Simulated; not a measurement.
# LaBi: equation of state with LDA

**Measured values to compare with.**

“Tuning the electronic and the crystalline structure of LaBi by pressure”, 2016, arxiv:1607.03560 reports, for a powder of LaBi: bulk modulus 52 ± 1 GPa.

Crystal: LaBi.

```
Bi La
1.0
     0.00000    3.28250    3.28250
     3.28250    0.00000    3.28250
     3.28250    3.28250    0.00000
Bi La
1 1
Direct
  0.50000 0.50000 0.50000
  0.00000 0.00000 0.00000
```

| Quantity | Value |
| --- | --- |
| Program | unnamed code |
| Task | equation of state |
| Functional | LDA |
| Potentials or basis | built-in PAW |
| Cutoff | 420 eV |
| Density cutoff | 1680 eV |
| k mesh | 7 × 7 × 7 |
| Occupations | fermi-dirac, width 0.05 eV |
| Spin | no spin polarisation |

| Item | Value |
| --- | --- |
| Equilibrium volume | 34.38 Å³/atom |
| Bulk modulus | 57 GPa |
| Pressure derivative of the bulk modulus | 4.4 |

Energy against volume, from the lowest point:
| volume (Å³/atom) | energy (meV/atom) |
| --- | --- |
| 33.246 | 6.56 |
| 33.954 | 0.53 |
| 34.661 | 0.00 |
| 35.368 | 4.41 |
| 36.076 | 13.25 |
| 36.783 | 26.04 |
| 37.490 | 42.38 |

All runs of the series together: 7.3 s on 2 threads of Arm Neoverse V2, on a shared host.

Against the measured bulk modulus of LaBi, 52 GPa (powder; “Tuning the electronic and the crystalline structure of LaBi by pressure”, 2016, arxiv:1607.03560), the calculated 57 GPa is off by +9.1 %. The fit is for a static lattice scaled at fixed shape and fixed fractional positions.

 LDA usually gives volumes a few per cent too small.
